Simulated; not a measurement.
Runs of the program on AlP. Symmetry: F-43m, No. 216, cubic system. The conventional cell has a = 5.451 Å, b = 5.451 Å, c = 5.451 Å, α = 90.00°, β = 90.00°, γ = 90.00°. Around P (site symmetry -43m) lie 4 Al at 2.36 Å. Al (site symmetry -43m) has 4 P at 2.36 Å as nearest neighbours.

| task | level | potentials or basis | spin | cell | k mesh | cutoff (eV) | smearing | temperature | points for each segment of the path | other keys | mesh quality | gap on the mesh (eV) | pressure (GPa) | largest force (eV/Å) |
| --- | --- | --- | --- | --- | --- | --- | --- | --- | --- | --- | --- | --- | --- | --- |
| single point | LC-wPBE+D4 | built-in PAW | off | as given | 4 × 4 × 4 | 420 | fixed | - | - | - | coarse | (a) | (b) | - |
| atomic charges | HSE03 | built-in PAW | SOC, no magnetisation | as given | 5 × 5 × 5 | 420 | gaussian 0.01 eV | - | - | hamiltonian.pseudopotentials = kind paw_fr; … | not flagged | 2.33 | 1.6 | - |
| single point | CAM-B3LYP+D3(BJ)-ATM | built-in PAW | collinear, program default start | volume scaled by 1.15 | 5 × 5 × 5 | 420 | fermi-dirac 0.15 eV | - | - | - | not flagged | 5.47 | -11.5 | - |
| single point | r2SCAN+rVV10 | built-in PAW | off | atoms moved at random, drawn with an rms of 0.15 Å | 7 × 7 × 7 | 500 | gaussian 0.01 eV | - | - | - | not flagged | 1.51 | 1.9 | 1.74 |
| band structure | HSEsol | SPMS NC | off | volume scaled by 1.08 | 5 × 5 × 5 | 463 | fermi-dirac 0.01 eV | - | 4 | - | not flagged | 2.52 | -5.3 | - |
| electric field gradients | exchange-only PBE+D3(BJ)-ATM | built-in PAW | off | atoms moved at random, drawn with an rms of 0.02 Å | 7 × 7 × 7 | 420 | fermi-dirac 0.1 eV | - | - | accuracy = medium | not flagged | 1.94 | 8.4 | 0.07 |

Fill in the values left out.

(a) 6.75; (b) -3.3.

Caveats: some runs use coarse meshes; the PAW data sets come from PBE, with cores solved anew for the run's functional, which leaves a small shift of forces and pressure (some runs); the thresholds are loose for stress (some runs); odd divisions of the mesh miss points on the zone boundary, where band edges often lie, so the gap on the mesh can be too wide (some runs); the dispersion damping was fitted for another functional or another form of the correction (some runs); the k mesh misses the band edges, so the gap on the mesh is wider than the one along the path (some runs); the potentials were made for another functional, which shifts forces and pressure (some runs).

Runs at the PBE level aren't shown here.

Time and hardware: 6 timed runs behind this (inputs of 2 atoms) took 7 s to 1.7 min of wall time each (median 25 s), on one thread of Arm Neoverse V1. Of these: LC-wPBE+D4 single point, 10 s; HSEsol band structure, 1.7 min. Launch command: `dft run input.yaml --threads 1 --pin off --max-ram 2560MiB --backend cpu --events-out ev --progress --plain --runs-dir out`. Each time covers all that its run computed. The hosts were shared, and the program was a development build.
